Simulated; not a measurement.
ZnCo (P-6m2); spiral at q = 0.

```
Zn Co
1.0
     2.60722    0.00000    0.00000
    -1.30361    2.25792    0.00000
     0.00000    0.00000    4.17168
Zn Co
1 1
Direct
  0.66667 0.33333 0.00000
  0.00000 0.00000 0.50000
```

The geometry is a structure from the Materials Project, held fixed and not relaxed.

Functional, mesh and filling: PBE, 12×12×7 k mesh, Fermi–Dirac smearing of 0.1 eV. LAPW is all-electron LAPW. Site moments are integrated in spheres about the atoms. Start moments (μB): Co2 1.5.

Iteration by iteration:

```csv
iteration,Harris–Foulkes energy less the last (meV),density residual (eV),∫|m| (μB)
1,-1606.527,5.2e+00,0.9230
2,-3341.405,5.8e+00,1.4406
3,-26.394,6.0e-02,1.4533
4,6.930,6.6e-03,1.4872
5,2.170,9.1e-04,1.5405
6,0.195,6.2e-04,1.5809
7,0.078,6.7e-05,1.5982
8,0.008,6.0e-05,1.6039
9,-0.006,3.5e-05,1.6074
10,-0.085,2.0e-04,1.6045
11,0.008,3.3e-07,1.6080
12,0.001,1.4e-07,1.6106
13,0.000,5.3e-08,1.6120
14,0.000,1.3e-08,1.6120
15,0.000,4.0e-10,1.6120
```

Site moments (μB): Zn1 -0.04, Co2 1.49. Cell moment 1.40 μB in the turning frame.

The runs typed with the search for lower states off end where their start leads. The magnetic state is the one that this cell and start allow. It needn't be the compound's measured order, which may need a larger cell or be absent.

Time and hardware: the run behind this (2 atoms in its input) took 1.8 min of wall time on 2 threads of Intel Xeon Platinum 8375C (Ice Lake), with a peak memory of 0.88 GiB. Command: `dft run input.yaml --threads 2 --pin off --max-ram 5120MiB --backend cpu --events-out ev --progress --plain --runs-dir out`. The host was shared, so the time is rough. The program was a development build.
